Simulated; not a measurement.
Input and command of a calculation (plane waves; scalar-relativistic PAW potentials unless the input names others):

```yaml
crystal:
  lattice:
    - [3.7815694918, 0.0, 0.0]
    - [-1.8907847459, 3.2749352461, 0.0]
    - [0.0, 0.0, 6.0556370082]
  atoms:
    - { symbol: Cu, position: [0.3333333333, 0.6666666667, 0.0084485758] }
    - { symbol: Cu, position: [0.6666666667, 0.3333333333, 0.5084485758] }
    - { symbol: Cl, position: [0.3333333333, 0.6666666667, 0.3765514242] }
    - { symbol: Cl, position: [0.6666666667, 0.3333333333, 0.8765514242] }
basis:
  ecutwfc: 420
kpoints:
  mp_grid: { grid: [7, 7, 5] }
hamiltonian:
  xc: pbesol
scf:
  occupations: { method: gaussian, width: 0.02 }
output:
  forces: true
  eigenvalues: true
  stress: true
relax:
  adjacent_minimum: "off"
  f_tol: 0.01
  max_steps: 50
  cell: { fix: [a, b, gamma], stress_tol: 0.1 }
```

```bash
dft run input.yaml --threads 4 --pin off --max-ram 10240MiB --backend cpu --events-out ev --progress --plain --runs-dir out
```

Abridged log:
```
Basis set: ecut = 420 eV, 1461 PW (Γ), exchange–correlation on 54×54×90 points (8 copies of the dense FFT grid, shifted against one another)
Bands: 32, of which v1, the nominal top of the filled ones, is band 26 counted from 1 (25 counted from 0)
Symmetry: 12 space group operations
k-points: 24 of 245 (time reversal used)
SCF iter   1: F=—  HF=-15300.623513 eV  |F-HF|=—  |Δ(HF+E_count)|=         —  Δρ=1.24e-2  dr2=7.26e-2  ethr=1.77e-3  ⟨swp⟩=6.5  Hψ=3343  notcnv=0
SCF iter   2: F=—  HF=-15300.615105 eV  |F-HF|=—  |Δ(HF+E_count)|=   8.41e-3  Δρ=7.41e-3  dr2=2.67e-2  ethr=1.40e-4  ⟨swp⟩=3.0  Hψ=1682  notcnv=0  defer=44
SCF iter   3: F=—  HF=-15300.605879 eV  |F-HF|=—  |Δ(HF+E_count)|=   9.23e-3  Δρ=2.70e-3  dr2=5.18e-3  ethr=5.14e-5  ⟨swp⟩=3.0  Hψ=1437  notcnv=0  defer=44
SCF iter   4: F=—  HF=-15300.604685 eV  |F-HF|=—  |Δ(HF+E_count)|=   1.19e-3  Δρ=5.03e-4  dr2=2.49e-4  ethr=9.96e-6  ⟨swp⟩=2.0  Hψ=1210  notcnv=0  defer=44
SCF iter   5: F=—  HF=-15300.604786 eV  |F-HF|=—  |Δ(HF+E_count)|=   1.01e-4  Δρ=1.55e-4  dr2=2.49e-5  ethr=4.78e-7  ⟨swp⟩=2.0  Hψ=1101  notcnv=0  defer=44
SCF iter   6: F=—  HF=-15300.604800 eV  |F-HF|=—  |Δ(HF+E_count)|=   1.38e-5  Δρ=4.26e-5  dr2=1.27e-6  ethr=4.79e-8  ⟨swp⟩=2.0  Hψ=1155  notcnv=0  defer=44
SCF iter   7: F=—  HF=-15300.604801 eV  |F-HF|=—  |Δ(HF+E_count)|=   1.35e-6  Δρ=3.67e-5  dr2=8.34e-7  ethr=2.44e-9  ⟨swp⟩=3.0  Hψ=1348  notcnv=0  defer=44
SCF iter   8: F=-15300.604802 eV  HF=-15300.604802 eV  |F-HF|=3.75e-8  |Δ(HF+E_count)|=   4.80e-7  Δρ=5.19e-6  dr2=2.27e-8  ethr=1.92e-10  ⟨swp⟩=7.0  Hψ=3515  notcnv=0
SCF 1 converged in 8 iterations: F = -15300.604802 eV  dr2 = 2.27e-8
relax step   1: F+E_penalty+E_count = -15300.60480162 eV  Δ(F+E_penalty+E_count) = +0.000e0 eV  max|allowed force component| = 2.066e-1 eV/Å  Δτ_max = 0.0000 Å  P = -0.518 GPa  Ω = 74.995 Å³  fix = [a, b, gamma]  reactions: a -1.768, b -1.768 GPa (8 SCF iters, dr2 threshold 1.00e-7 eV, accepted)
Crystal: 4 atoms, lattice volume = 75.262 Å³
Initial density: handed on by an earlier stage of this run
Initial wavefunctions: those handed on with the density
   ...
SCF iter   6: F=-15300.617833 eV  HF=-15300.617833 eV  |F-HF|=1.05e-7  |Δ(HF+E_count)|=   6.23e-7  Δρ=8.87e-6  dr2=9.64e-8  ethr=4.69e-10  ⟨swp⟩=3.0  Hψ=3040  notcnv=0
SCF 4 converged in 6 iterations: F = -15300.617833 eV  dr2 = 9.64e-8
relax step   4: F+E_penalty+E_count = -15300.61783333 eV  Δ(F+E_penalty+E_count) = -2.461e-3 eV  max|allowed force component| = 1.114e-3 eV/Å  Δτ_max = 0.0187 Å  P = -0.868 GPa  Ω = 75.185 Å³  energy of the carried Pulay correction = -6.319e-5 eV  fix = [a, b, gamma]  reactions: a -1.301, b -1.301 GPa (6 SCF iters, dr2 threshold 2.44e-7 eV, accepted)
Initial wavefunctions: pseudopotential atomic-orbital guess (no wavefunctions were taken with the density)
SCF iter   1: F=—  HF=-15300.617819 eV  |F-HF|=—  |Δ(HF+E_count)|=         —  Δρ=1.02e-4  dr2=2.80e-7  ethr=2.67e-7  ⟨swp⟩=3.0  Hψ=5141  notcnv=0
SCF iter   2: F=—  HF=-15300.617878 eV  |F-HF|=—  |Δ(HF+E_count)|=   5.87e-5  Δρ=5.21e-5  dr2=1.01e-7  ethr=5.39e-10  ⟨swp⟩=2.0  Hψ=1173  notcnv=0
SCF iter   3: F=—  HF=-15300.617896 eV  |F-HF|=—  |Δ(HF+E_count)|=   1.80e-5  Δρ=3.65e-6  dr2=9.00e-9  ethr=1.93e-10  ⟨swp⟩=2.0  Hψ=1182  notcnv=0
SCF iter   4: F=—  HF=-15300.617896 eV  |F-HF|=—  |Δ(HF+E_count)|=   4.80e-8  Δρ=3.58e-6  dr2=5.54e-9  ethr=1.73e-11  ⟨swp⟩=2.0  Hψ=1162  notcnv=0
SCF iter   5: F=—  HF=-15300.617896 eV  |F-HF|=—  |Δ(HF+E_count)|=   4.93e-9  Δρ=2.52e-6  dr2=2.74e-9  ethr=1.07e-11  ⟨swp⟩=2.2  Hψ=1379  notcnv=0
SCF iter   6: F=—  HF=-15300.617896 eV  |F-HF|=—  |Δ(HF+E_count)|=  1.44e-10  Δρ=8.90e-7  dr2=3.44e-10  ethr=5.26e-12  ⟨swp⟩=2.0  Hψ=1008  notcnv=0
SCF iter   7: F=-15300.617896 eV  HF=-15300.617896 eV  |F-HF|=0.00e0  |Δ(HF+E_count)|=  1.82e-11  Δρ=1.22e-7  dr2=7.08e-12  ethr=1.00e-12  ⟨swp⟩=4.0  Hψ=2462  notcnv=0
SCF 5 converged in 7 iterations: F = -15300.617896 eV  dr2 = 7.08e-12
SCF converged after 7 iterations
Free energy (F): -15300.617896 eV
Harris-Foulkes:  -15300.617896 eV  (|F-HF|=0.00e0)
Internal energy: -15300.617896 eV  (E = F + TS)
E sigma→0 (E₀):  -15300.617896 eV
Fermi energy:    8.240920 eV
--- Forces (eV/Å), atoms counted from 1 ---
  atom   1  Cu     0.00000000     0.00000000     0.00113684
  atom   2  Cu     0.00000000     0.00000000     0.00113684
  atom   3  Cl     0.00000000     0.00000000    -0.00113666
  atom   4  Cl     0.00000000     0.00000000    -0.00113666
--- Stress (GPa, compression-positive) ---
       -1.301161       0.000000       0.000000
        0.000000      -1.301161       0.000000
        0.000000       0.000000      -0.003688
  P = ⅓ Tr σ = -0.8687 GPa (-8.687 kbar)
--- Relaxed structure (4 steps of the walk, 4 accepted, 1 SCFs on fresh bases) ---
  F+E_penalty+E_count = -15300.61789615 eV   max|allowed force component| = 1.137e-3 eV/Å   (the final SCF, on the basis selected at the relaxed cell)
  cell:  # Å, volume = 75.1847 Å³
    - [3.78156949, 0.0, 0.0]
    - [-1.89078474, 3.27493524, 0.0]
    - [0.0, 0.0, 6.07092283]
  atoms:
    - { symbol: Cu, position: [0.33333333, 0.66666666, 0.00316395] }
    - { symbol: Cu, position: [0.66666666, 0.33333333, 0.50316395] }
    - { symbol: Cl, position: [0.33333333, 0.66666666, 0.38183604] }
    - { symbol: Cl, position: [0.66666666, 0.33333333, 0.88183604] }
```

Apart from outputs and empty bands, the input differs from a reference run on usual settings in kpoints.mp_grid.grid: [9, 9, 6] → [7, 7, 5]. The reference, at the same start, ended its own course with a relaxed volume of 18.80 Å³/atom, pressure -0.87 GPa, largest force 0.001 eV/Å, gap on the mesh 0.56 eV. This run converged in 32 SCF iterations over all its steps (reference: 31) with an energy at zero smearing 0.09 meV/atom above the reference's, a relaxed volume of 18.80 Å³/atom, pressure -0.87 GPa, largest force 0.001 eV/Å, gap on the mesh 0.56 eV. Its k mesh is looser than usual, yet energy, pressure and forces hardly moved.

Time: 5.5 s on 4 threads of Intel(R) Xeon(R) 6975P-C (Granite Rapids), with other jobs on the host, peak memory 0.41 GiB.